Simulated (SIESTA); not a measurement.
Crystal: CrN.

```
Cr N
1.0
     0.00000    2.19986    2.19986
     2.19986    0.00000    2.19986
     2.19986    2.19986    0.00000
Cr N
1 1
Direct
  0.75000 0.75000 0.75000
  0.00000 0.00000 0.00000
```

The cell comes from a database or a generator and needn't be the stable form of this composition.

Base run:

```yaml
Program: SIESTA 5.4.2
Functional: PBEsol
Potentials_or_basis: PseudoDojo 0.4 standard (PBEsol files)
Basis: DZP (energy shift 0.003 Ry; two zetas on semicore shells)
Grid_cutoff: 800 Ry
Energy_shift: 0.003 Ry
k_mesh: 10 × 10 × 10
Occupations: fermi-dirac, width 0.05 eV
Spin: collinear spin, ferromagnetic start
Starting_moments: "[3.0, 0.0] μB"
```

Its results: band gap on the k mesh none (metal or under the smearing width); pressure -8.1 GPa; net moment 1.91 μB per cell; site moments Cr +2.06; N -0.15 μB.

Task: The run is repeated on the same cell with these changes: functional from PBEsol to LDA; potentials or basis from PseudoDojo 0.4 standard (PBEsol files) to PseudoDojo 0.4 standard (LDA files). What comes out?

Result: Band gap on the k mesh none (metal or under the smearing width); pressure -15.6 GPa; net moment 1.76 μB per cell; site moments Cr +1.91; N -0.15 μB.

Caveats: the basis of atomic orbitals isn't converged, which shifts pressures, moduli and gaps; a cell with one magnetic atom can't hold antiferromagnetic order, which such compounds often take.

Wall-clock times with 2 atoms in the input: LDA band structure, 2.4 min on one thread of Intel Xeon 6975P-C (Granite Rapids); PBEsol band structure, 4.9 min on one thread of AMD EPYC 7R43 (Zen 3). Launch command: `siesta < CrN.fdf > CrN.out 2>&1`. This isn't a like-for-like benchmark. The hosts were shared with other jobs, which can slow a run.
